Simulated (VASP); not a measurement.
Crystal: Si.

```
Si
1.0
     0.00000    2.71356    2.71356
     2.71356    0.00000    2.71356
     2.71356    2.71356    0.00000
Si
2
Cartesian
  4.0703 4.0703 4.0703
  2.7136 2.7136 2.7136
```

Base run:

| Property | Result |
| --- | --- |
| Program | VASP 6.6.1 |
| Functional | PBEsol |
| Potentials or basis | VASP PAW PBE potentials, release 64 (Si) |
| Cutoff | 250 eV |
| k mesh | 7 × 7 × 7 |
| Occupations | fermi-dirac, width 0.02 eV |
| Spin | no spin polarisation |

Its results: band gap on the k mesh 0.46 eV, indirect (least direct gap 2.52 eV).

The run is repeated on the same cell with these changes: functional from PBEsol to HSE06; cutoff from 250 eV to 520 eV; k mesh from 7 × 7 × 7 to 6 × 6 × 6. What comes out?

Band gap on the k mesh 1.30 eV, indirect (least direct gap 3.34 eV).

Several settings changed at once, so the effect can't be laid on one alone.

Caveats: an odd mesh through Γ misses points on the zone boundary, where band edges often lie (some runs).

Wall time of the runs with 2 atoms in the input: PBEsol single point, 1.4 s; HSE06 single point, 29 s. They ran on 4 MPI ranks of Intel Xeon Platinum 8488C (Sapphire Rapids). Launch command: `mpirun -np 4 vasp_std > vasp.out`. This isn't a like-for-like benchmark. The hosts were shared, so the times are rough.
